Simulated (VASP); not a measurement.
**MgZnO2: equation of state with PBE**

MgZnO2:

```
Zn Mg O
1.0
     1.52181    0.87862    4.94647
    -1.52181    0.87862    4.94647
     0.00000   -1.75724    4.94647
Zn Mg O
1 1 2
Direct
  0.50000 0.50000 0.50000
  0.00000 0.00000 0.00000
  0.74709 0.74709 0.74709
  0.25291 0.25291 0.25291
```

The cell comes from a database or a generator and needn't be the stable form of this composition.

```yaml
Program: VASP 6.6.1
Task: equation of state
Functional: PBE
Potentials_or_basis: VASP PAW PBE potentials, release 64 (Zn, Mg, O)
Cutoff: 520 eV
k_mesh: 10 × 10 × 10
Occupations: fermi-dirac, width 0.05 eV
Spin: no spin polarisation
Further_INCAR_settings: ALGO = Normal; EDIFF = 1e-07; NBANDS = 21
```

```json
{
 "Equilibrium volume": "9.90 Å³/atom",
 "Bulk modulus at fixed shape and positions": "158 GPa",
 "Pressure derivative of the bulk modulus": "4.4"
}
```

Energy against volume, from the lowest point:
```csv
volume (Å³/atom),energy (meV/atom)
9.326,18.33
9.524,7.56
9.722,1.62
9.921,0.00
10.119,2.28
10.318,8.05
10.516,16.97
```

All runs of the series together: 42 min on 1 thread of AMD EPYC 7R43 64-Core Processor (Zen 3), on a shared host.

Caveat: the cell was scaled at fixed shape and fractional positions, which overstates the stiffness of a crystal with free parameters, most of all of layers and chains.
